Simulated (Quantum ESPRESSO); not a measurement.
# NbW under changes of volume

One of the cells (16.911 Å³/atom); the others are scaled copies at fixed shape and fractional positions:

```
CELL_PARAMETERS angstrom
1.61743 -2.27363 0.00000
1.61743 2.27363 0.00000
0.00000 0.00000 4.59849
ATOMIC_POSITIONS crystal
W 0.50000 0.50000 0.50000
Nb 0.00000 0.00000 0.00000
```

The cell comes from a database or a generator and needn't be the stable form of this composition.

```yaml
Program: Quantum ESPRESSO 7.5
Functional: PBEsol
Potentials_or_basis: GBRV 1.5 PBEsol
Cutoff: 762 eV
Density_cutoff: 6095 eV
k_mesh: 10 × 10 × 6
Occupations: fermi-dirac, width 0.05 eV
Spin: no spin polarisation
```

```csv
volume (Å³/atom),energy over the lowest point (meV/atom),pressure (GPa)
15.896,13.24,8.8
16.234,0.78,3.0
16.572,0.00,-2.2
16.911,9.71,-6.9
17.249,28.82,-11.1
17.587,56.39,-14.9
17.925,?,?
```

**Question.** What does the run at 17.925 Å³/atom give?

**Answer.** Energy over the lowest point 91.56 meV/atom; pressure -18.3 GPa.

Worked out: A Birch-Murnaghan fit of order 3 (a polynomial in V^(-2/3)) to the other rows has its minimum at 16.43 Å³/atom with B0 = V·E''(V) = 252 GPa and B' = 4.2 at fixed shape and positions, which overstates the stiffness. It gives 91.55 meV/atom at 17.925 Å³/atom, against the run's 91.56, and -dE/dV = -18.3 GPa, against -18.3.

Energies are extrapolated to zero smearing.

Timing: 7 timed runs behind this (PBEsol single point; inputs of 2 atoms) needed 30 to 32 s of wall time each (median 31 s), on 2 MPI ranks of Arm Neoverse V2. Launch command: `OMP_NUM_THREADS=1 mpirun -n 2 pw.x -nk 2 -in pw.in > pw.out`. The hosts were shared with other jobs, which can slow a run.
